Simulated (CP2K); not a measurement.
# Cr (Im-3m) in CP2K: settings compared

One crystal, Cr, is run at these levels: PBE, LDA, PBEsol, r2SCAN; tasks: band structure, single point, equation of state.

Everything below comes from runs of CP2K 2026.2. Logs are shortened: lines on timing, memory, paths and dates and some standing lists are left out, and cuts for length are marked.

### Step 1. The crystal as given

The structure is cubic, space group Im-3m (No. 229). Conventional cell: a = 2.969 Å, b = 2.969 Å, c = 2.969 Å, α = 90.00°, β = 90.00°, γ = 90.00°. Around Cr (site symmetry m-3m) lie 8 Cr at 2.57 Å.

### Step 2. Band structure, PBE, collinear spin, ferromagnetic start

Contents of cr_bands.inp:

```
&GLOBAL
  PROJECT cr_bands
  RUN_TYPE ENERGY_FORCE
  PRINT_LEVEL LOW
&END GLOBAL
&FORCE_EVAL
  METHOD QS
  STRESS_TENSOR ANALYTICAL
  &DFT
    BASIS_SET_FILE_NAME BASIS_MOLOPT_UZH
    POTENTIAL_FILE_NAME POTENTIAL_UZH
    UKS T
    MULTIPLICITY 5
    &MGRID
      CUTOFF 450
      REL_CUTOFF 60
      NGRIDS 4
    &END MGRID
    &QS
      METHOD GPW
      EPS_DEFAULT 1.0E-10
    &END QS
    &KPOINTS
      SCHEME MONKHORST-PACK 12 12 12
      GAMMA_CENTERED T
      SYMMETRY T
      SYMMETRY_BACKEND SPGLIB
    &END KPOINTS
    &SCF
      SCF_GUESS ATOMIC
      EPS_SCF 1.0E-6
      MAX_SCF 150
      ADDED_MOS 11 15
      CHOLESKY OFF
      EPS_EIGVAL 1.0E-7
      &DIAGONALIZATION ON
        ALGORITHM STANDARD
      &END DIAGONALIZATION
      &MIXING ON
        METHOD BROYDEN_MIXING
        ALPHA 0.2
        BETA 1.5
        NBUFFER 10
      &END MIXING
      &SMEAR ON
        METHOD FERMI_DIRAC
        ELECTRONIC_TEMPERATURE [K] 116.045
      &END SMEAR
    &END SCF
    &XC
      &XC_FUNCTIONAL
        &GGA_X_PBE
        &END GGA_X_PBE
        &GGA_C_PBE
        &END GGA_C_PBE
      &END XC_FUNCTIONAL
    &END XC
    &PRINT
      &KPOINTS ON
      &END KPOINTS
      &MULLIKEN ON
      &END MULLIKEN
      &MO ON
        ENERGIES T
        OCCUPATION_NUMBERS T
        &EACH
          QS_SCF 0
        &END EACH
        ADD_LAST NUMERIC
      &END MO
      &LOWDIN ON
      &END LOWDIN
      &HIRSHFELD ON
        SHAPE_FUNCTION DENSITY
      &END HIRSHFELD
      &BAND_STRUCTURE
        FILE_NAME bands.bs
        ADDED_MOS 2
        &KPOINT_SET
          UNITS B_VECTOR
          NPOINTS 8
          SPECIAL_POINT GAMMA 0.00000000 0.00000000 0.00000000
          SPECIAL_POINT H 0.50000000 -0.50000000 0.50000000
          SPECIAL_POINT N 0.00000000 0.00000000 0.50000000
          SPECIAL_POINT GAMMA 0.00000000 0.00000000 0.00000000
          SPECIAL_POINT P 0.25000000 0.25000000 0.25000000
          SPECIAL_POINT H 0.50000000 -0.50000000 0.50000000
        &END KPOINT_SET
        &KPOINT_SET
          UNITS B_VECTOR
          NPOINTS 8
          SPECIAL_POINT P 0.25000000 0.25000000 0.25000000
          SPECIAL_POINT N 0.00000000 0.00000000 0.50000000
        &END KPOINT_SET
      &END BAND_STRUCTURE
    &END PRINT
  &END DFT
  &SUBSYS
    &CELL
      A 2.5711422629 0.0000000000 0.0000000000
      B -0.8570474210 2.4240961726 0.0000000000
      C -0.8570474210 -1.2120480863 2.0993288667
      PERIODIC XYZ
    &END CELL
    &COORD
      SCALED
      Cr  0.0000000000 0.0000000000 0.0000000000
    &END COORD
    &KIND Cr
      BASIS_SET TZVP-MOLOPT-PBE-GTH-q14
      POTENTIAL GTH-PBE-q14
      MAGNETIZATION 3.0
    &END KIND
    &PRINT
      &ATOMIC_COORDINATES ON
      &END ATOMIC_COORDINATES
      &CELL ON
      &END CELL
      &SYMMETRY ON
      &END SYMMETRY
    &END PRINT
  &END SUBSYS
  &PRINT
    &FORCES ON
    &END FORCES
    &STRESS_TENSOR ON
    &END STRESS_TENSOR
  &END PRINT
&END FORCE_EVAL
```

Potentials or basis: POTENTIAL_UZH Cr GTH-PBE-q14; TZVP-MOLOPT-PBE-GTH basis.

The run is started by

```bash
> OMP_NUM_THREADS=2 cp2k.psmp -i cr_bands.inp -o cr_bands.out
```

cr_bands.out:

```text

 CP2K| version string:                                       CP2K version 2026.2
 CP2K| Input file name                                              cr_bands.inp

 GLOBAL| Force Environment number                                              1
 GLOBAL| Basis set file name                                    BASIS_MOLOPT_UZH
 GLOBAL| Potential file name                                       POTENTIAL_UZH
 GLOBAL| MM Potential file name                                     MM_POTENTIAL
 GLOBAL| Coordinate file name                                      __STD_INPUT__
 GLOBAL| Method name                                                        CP2K
 GLOBAL| Project name                                                   cr_bands
 GLOBAL| Run type                                                   ENERGY_FORCE
 GLOBAL| FFT library                                                       FFTW3
[... 5 lines left out ...]
 GLOBAL| Global print level                                                  LOW
 GLOBAL| Total number of message passing processes                             1
 GLOBAL| Number of threads for this process                                    2
 GLOBAL| CPU model name                                                  UNKNOWN

 CELL| Volume [angstrom^3]:                                            13.084479
 CELL| Vector a [angstrom]:       2.571     0.000     0.000   |a| =     2.571142
 CELL| Vector b [angstrom]:      -0.857     2.424     0.000   |b| =     2.571142
 CELL| Vector c [angstrom]:      -0.857    -1.212     2.099   |c| =     2.571142
 CELL| Angle (b,c), alpha [degree]:                                   109.471221
 CELL| Angle (a,c), beta  [degree]:                                   109.471221
 CELL| Angle (a,b), gamma [degree]:                                   109.471221
 CELL| Numerically orthorhombic:                                              NO
 CELL| Periodicity                                                           XYZ

 CELL_REF| Volume [angstrom^3]:                                        13.084479
 CELL_REF| Vector a [angstrom     2.571     0.000     0.000   |a| =     2.571142
 CELL_REF| Vector b [angstrom    -0.857     2.424     0.000   |b| =     2.571142
 CELL_REF| Vector c [angstrom    -0.857    -1.212     2.099   |c| =     2.571142
 CELL_REF| Angle (b,c), alpha [degree]:                               109.471221
 CELL_REF| Angle (a,c), beta  [degree]:                               109.471221
 CELL_REF| Angle (a,b), gamma [degree]:                               109.471221
 CELL_REF| Numerically orthorhombic:                                          NO
 CELL_REF| Periodicity                                                       XYZ
[... 9 lines left out ...]
 TOTAL NUMBERS AND MAXIMUM NUMBERS

  Total number of            - Atomic kinds:                                   1
                             - Atoms:                                          1
                             - Shell sets:                                     1
                             - Shells:                                        11
                             - Primitive Cartesian functions:                  6
                             - Cartesian basis functions:                     41
                             - Spherical basis functions:                     35

  Maximum angular momentum of- Orbital basis functions:                        3
                             - Local part of the GTH pseudopotential:          2
                             - Non-local part of the GTH pseudopotential:      3

 MODULE QUICKSTEP: ATOMIC COORDINATES IN ANGSTROM

   Atom Kind Element         X             Y             Z       Z(eff)     Mass
      1    1 Cr   24      0.000000      0.000000      0.000000  14.0000  51.9961

 Crystal Symmetry Information
       International Symbol:                                               Im-3m
       Point Group Symbol:                                                  m-3m
       Schoenflies Symbol:                                                  Oh^9
       Number of Symmetry Operations:                                         48

 SCF PARAMETERS         Density guess:                                    ATOMIC
                        --------------------------------------------------------
                        max_scf:                                             150
                        max_scf_history:                                       0
                        max_diis:                                              4
[... 5 lines left out ...]
                        --------------------------------------------------------
                        level_shift [a.u.]:                             0.000000
                        added MOs                                        11   15
[... 83 lines left out ...]

 SCF WAVEFUNCTION OPTIMIZATION

  Step     Update method      Time    Convergence         Total energy    Change
  ------------------------------------------------------------------------------
     1 NoMix/Diag. 0.20E+00   15.5     0.90718034       -87.5357747767 -8.75E+01
     2 Broy./Diag. 0.20E+00   11.5     0.03013154       -87.6754089677 -1.40E-01
     3 Broy./Diag. 0.20E+00   11.5     0.04157000       -87.6846383773 -9.23E-03
     4 Broy./Diag. 0.20E+00   11.7     0.24659962       -88.2180203330 -5.33E-01
     5 Broy./Diag. 0.20E+00   12.0     0.07889658       -86.0099227869  2.21E+00
     6 Broy./Diag. 0.20E+00   12.1     0.48910603       -84.8707147920  1.14E+00
     7 Broy./Diag. 0.20E+00   11.9     0.01899703       -89.0087573813 -4.14E+00
     8 Broy./Diag. 0.20E+00   11.6     0.09220034       -88.7556827207  2.53E-01
     9 Broy./Diag. 0.20E+00   11.0     0.07577438       -86.9985586685  1.76E+00
    10 Broy./Diag. 0.20E+00   10.6     0.01912336       -86.5965006412  4.02E-01
    11 Broy./Diag. 0.20E+00   10.5     0.02980594       -86.6692290065 -7.27E-02
[... 12 lines left out ...]
    24 Broy./Diag. 0.20E+00   10.4     0.00050408       -87.1869053323 -1.96E-04
    25 Broy./Diag. 0.20E+00   10.3     0.00042493       -87.2145305405 -2.76E-02
    26 Broy./Diag. 0.20E+00   10.3     0.00030713       -87.2412070720 -2.67E-02
    27 Broy./Diag. 0.20E+00   10.3     0.00026582       -87.2575818203 -1.64E-02
    28 Broy./Diag. 0.20E+00   10.3     0.00009429       -87.2706369660 -1.31E-02
    29 Broy./Diag. 0.20E+00   10.3     0.00001613       -87.2757446747 -5.11E-03
    30 Broy./Diag. 0.20E+00   10.3     0.00002472       -87.2772068844 -1.46E-03
    31 Broy./Diag. 0.20E+00   10.5     0.00000264       -87.2782965746 -1.09E-03
    32 Broy./Diag. 0.20E+00   10.7     0.00000288       -87.2783224750 -2.59E-05
    33 Broy./Diag. 0.20E+00   10.8     0.00000014       -87.2783212089  1.27E-06

  *** SCF run converged in    33 steps ***

  Electronic density on regular grids:        -13.9999999952        0.0000000048
  Core density on regular grids:               13.9999999996       -0.0000000004
  Total charge density on r-space grids:        0.0000000044
  Total charge density g-space grids:           0.0000000044

  Overlap energy of the core charge distribution:               0.00000000000000
  Self energy of the core charge distribution:               -147.10848588616886
  Core Hamiltonian energy:                                     39.89218470868235
  Hartree energy:                                              30.00381681780809
  Exchange-correlation energy:                                -10.06582868673165
  Electronic entropic energy:                                  -0.00000816246763
  Fermi energy:                                                 0.47081332023363

  Total energy:                                               -87.27832120886843
  Total energy (extrapolated to T->0):                        -87.27831712763462

 MO| ALPHA EIGENVALUES AND OCCUPATION NUMBERS FOR K POINT 1
 MO|
 MO|  Index      Eigenvalue [a.u.]        Eigenvalue [eV]             Occupation
 MO|      1              -2.160484             -58.789753               1.000000
 MO|      2              -1.116966             -30.394188               1.000000
 MO|      3              -1.116966             -30.394188               1.000000
 MO|      4              -1.109792             -30.198970               1.000000
 MO|      5               0.368679              10.032261               1.000000
 MO|      6               0.368679              10.032262               1.000000
[... 356 lines left out ...]
 MO|     19               2.246368              61.126795               0.000000
 MO|     20               2.450211              66.673635               0.000000
 MO| Sum:                                                               6.000000
 MO| E(Fermi):            0.470813 a.u.         12.811482 eV
 MO| Band gap:            0.001225 a.u.          0.033339 eV

 [... the levels of further k-points ...]

  Integrated spin density:                                          0.0000000872
  Integrated absolute spin density:                                 0.0000001086

 !-----------------------------------------------------------------------------!
                     Mulliken Population Analysis

 #  Atom  Element  Kind  Atomic population (alpha,beta) Net charge  Spin moment
       1     Cr       1         7.000000     7.000000     0.000000     0.000000
 # Total charge and spin        7.000000     7.000000     0.000000     0.000000

 !-----------------------------------------------------------------------------!

 !-----------------------------------------------------------------------------!
                           Hirshfeld Charges

  #Atom  Element  Kind  Ref Charge     Population       Spin moment  Net charge
      1       Cr     1      14.000    7.000   7.000            0.000     -0.000

  Total Charge                                                           -0.000
 !-----------------------------------------------------------------------------!

 LOWDIN POPULATION ANALYSIS

 #  Atom  Element  Kind  Atomic population (alpha,beta) Net charge  Spin moment
       1     Cr       1         7.000000     7.000000    -0.000000     0.000000
 # Total charge and spin        7.000000     7.000000    -0.000000     0.000000

 KPOINTS| Band Structure Calculation
 KPOINTS| Number of k-point sets                                               2
 KPOINTS| Number of added MOs/bands                                            2
 KPOINTS| Number of k-points in set    1                                      41
 KPOINTS| In units of b-vector [2pi/Bohr]
 KPOINTS| Special point     1       GAMMA     0.000000     0.000000     0.000000
 KPOINTS| Special point     2           H     0.500000    -0.500000     0.500000
 KPOINTS| Special point     3           N     0.000000     0.000000     0.500000
 KPOINTS| Special point     4       GAMMA     0.000000     0.000000     0.000000
 KPOINTS| Special point     5           P     0.250000     0.250000     0.250000
 KPOINTS| Special point     6           H     0.500000    -0.500000     0.500000
 KPOINTS| Number of k-points in set    2                                       9
 KPOINTS| In units of b-vector [2pi/Bohr]
 KPOINTS| Special point     1           P     0.250000     0.250000     0.250000
 KPOINTS| Special point     2           N     0.000000     0.000000     0.500000

 ENERGY| Total FORCE_EVAL ( QS ) energy [hartree]            -87.278320791846141

 FORCES| Atomic forces [hartree/bohr]
 FORCES|   Atom     x               y               z               |f|
 FORCES|      1 -1.70553910E-14 -1.15571037E-14 -1.21681103E-14   2.39273048E-14
 FORCES| Sum    -1.70553910E-14 -1.15571037E-14 -1.21681103E-14
 FORCES| Total atomic force                                       2.39273048E-14

 STRESS| Analytical stress tensor [bar]
 STRESS|                        x                   y                   z
 STRESS|      x       -2.44074339286E+05  -1.56167909738E+00  -2.82761849928E+00
 STRESS|      y       -1.56167909738E+00  -2.44075539520E+05  -3.85142958484E+00
 STRESS|      z       -2.82761849928E+00  -3.85142958484E+00  -2.44080202316E+05
 STRESS| 1/3 Trace                                            -2.44076693707E+05
 STRESS| Determinant                                          -1.45404864072E+16

 STRESS| Eigenvectors and eigenvalues of the analytical stress tensor [bar]
 STRESS|                        1                   2                   3
 STRESS| Eigenvalues  -2.44083510647E+05  -2.44073372845E+05  -2.44073197630E+05
 STRESS|      x           0.332195066446     -0.142883234023      0.932325489979
 STRESS|      y           0.462316777167      0.886243548832     -0.028906222571
 STRESS|      z           0.822137236341     -0.440632220325     -0.360463050857
```

It took 6.3 min on 2 threads of Arm Neoverse V2, shared host; peak memory 0.36 GiB.

What came out:

| Property | Result |
| --- | --- |
| Free energy | -2374.9639 eV |
| Pressure | -24.4 GPa |
| Net moment | 0.00 μB per cell |
| Absolute moment | 0.00 μB per cell |

Caveat: the starting moments collapsed, and a magnetic state may lie lower; the basis of atomic orbitals isn't converged, which shifts pressures, moduli and gaps.

### Step 3. Band structure, LDA, collinear spin, ferromagnetic start

Edit cr_bands.inp of step 2 so:

```diff
@@ -10,3 +10,3 @@
     BASIS_SET_FILE_NAME BASIS_MOLOPT_UZH
-    POTENTIAL_FILE_NAME POTENTIAL_UZH
+    POTENTIAL_FILE_NAME GTH_POTENTIALS
     UKS T
@@ -16,3 +16,3 @@
       REL_CUTOFF 60
-      NGRIDS 4
+      NGRIDS 5
     &END MGRID
@@ -20,3 +20,3 @@
       METHOD GPW
-      EPS_DEFAULT 1.0E-10
+      EPS_DEFAULT 1.0E-9
     &END QS
@@ -46,3 +46,3 @@
         METHOD FERMI_DIRAC
-        ELECTRONIC_TEMPERATURE [K] 116.045
+        ELECTRONIC_TEMPERATURE [K] 580.226
       &END SMEAR
@@ -51,6 +51,6 @@
       &XC_FUNCTIONAL
-        &GGA_X_PBE
-        &END GGA_X_PBE
-        &GGA_C_PBE
-        &END GGA_C_PBE
+        &LDA_X
+        &END LDA_X
+        &LDA_C_PW
+        &END LDA_C_PW
       &END XC_FUNCTIONAL
@@ -70,7 +70,2 @@
       &END MO
-      &LOWDIN ON
-      &END LOWDIN
-      &HIRSHFELD ON
-        SHAPE_FUNCTION DENSITY
-      &END HIRSHFELD
       &BAND_STRUCTURE
@@ -105,3 +100,2 @@
     &COORD
-      SCALED
       Cr  0.0000000000 0.0000000000 0.0000000000
@@ -110,3 +104,3 @@
       BASIS_SET TZVP-MOLOPT-PBE-GTH-q14
-      POTENTIAL GTH-PBE-q14
+      POTENTIAL GTH-PADE-q14
       MAGNETIZATION 3.0
```

Potentials or basis: GTH_POTENTIALS Cr GTH-PADE-q14; TZVP-MOLOPT-PBE-GTH basis.

The run is started by

```bash
> OMP_NUM_THREADS=2 cp2k.psmp -i cr_bands.inp -o cr_bands.out
```

Run time: 5.7 min. Hardware: 2 threads of Arm Neoverse V2, shared host; peak memory 0.33 GiB.

It converged, with:

```yaml
Free_energy: -2361.7851 eV
Pressure: -39.3 GPa
Net_moment: 0.00 μB per cell
Absolute_moment: 0.00 μB per cell
```

Caveat: the starting moments collapsed, and a magnetic state may lie lower; the pressure on the cell as given is tens of GPa; the basis of atomic orbitals isn't converged, which shifts pressures, moduli and gaps.

### Step 4. Band structure, PBEsol, collinear spin, ferromagnetic start

Edit cr_bands.inp of step 3 so:

```diff
@@ -10,3 +10,3 @@
     BASIS_SET_FILE_NAME BASIS_MOLOPT_UZH
-    POTENTIAL_FILE_NAME GTH_POTENTIALS
+    POTENTIAL_FILE_NAME POTENTIAL_UZH
     UKS T
@@ -20,3 +20,3 @@
       METHOD GPW
-      EPS_DEFAULT 1.0E-9
+      EPS_DEFAULT 1.0E-10
     &END QS
@@ -51,6 +51,6 @@
       &XC_FUNCTIONAL
-        &LDA_X
-        &END LDA_X
-        &LDA_C_PW
-        &END LDA_C_PW
+        &GGA_X_PBE_SOL
+        &END GGA_X_PBE_SOL
+        &GGA_C_PBE_SOL
+        &END GGA_C_PBE_SOL
       &END XC_FUNCTIONAL
@@ -75,3 +75,3 @@
           UNITS B_VECTOR
-          NPOINTS 8
+          NPOINTS 10
           SPECIAL_POINT GAMMA 0.00000000 0.00000000 0.00000000
@@ -85,3 +85,3 @@
           UNITS B_VECTOR
-          NPOINTS 8
+          NPOINTS 10
           SPECIAL_POINT P 0.25000000 0.25000000 0.25000000
@@ -104,3 +104,3 @@
       BASIS_SET TZVP-MOLOPT-PBE-GTH-q14
-      POTENTIAL GTH-PADE-q14
+      POTENTIAL GTH-PBE-q14
       MAGNETIZATION 3.0
```

Potentials or basis: POTENTIAL_UZH Cr GTH-PBE-q14; TZVP-MOLOPT-PBE-GTH basis.

The run is started by

```bash
> OMP_NUM_THREADS=2 cp2k.psmp -i cr_bands.inp -o cr_bands.out
```

It took 3.4 min on 2 threads of Arm Neoverse V2, shared host; peak memory 0.36 GiB.

It converged, with:

```
Free energy     : -2371.5090 eV
Pressure        : -31.6 GPa
Net moment      : 0.00 μB per cell
Absolute moment : 0.00 μB per cell
```

Caveat: the starting moments collapsed, and a magnetic state may lie lower; the pressure on the cell as given is tens of GPa; the potentials were made for another functional, which shifts forces and pressure; the basis of atomic orbitals isn't converged, which shifts pressures, moduli and gaps.

(Part 1 of 2 ends here.)
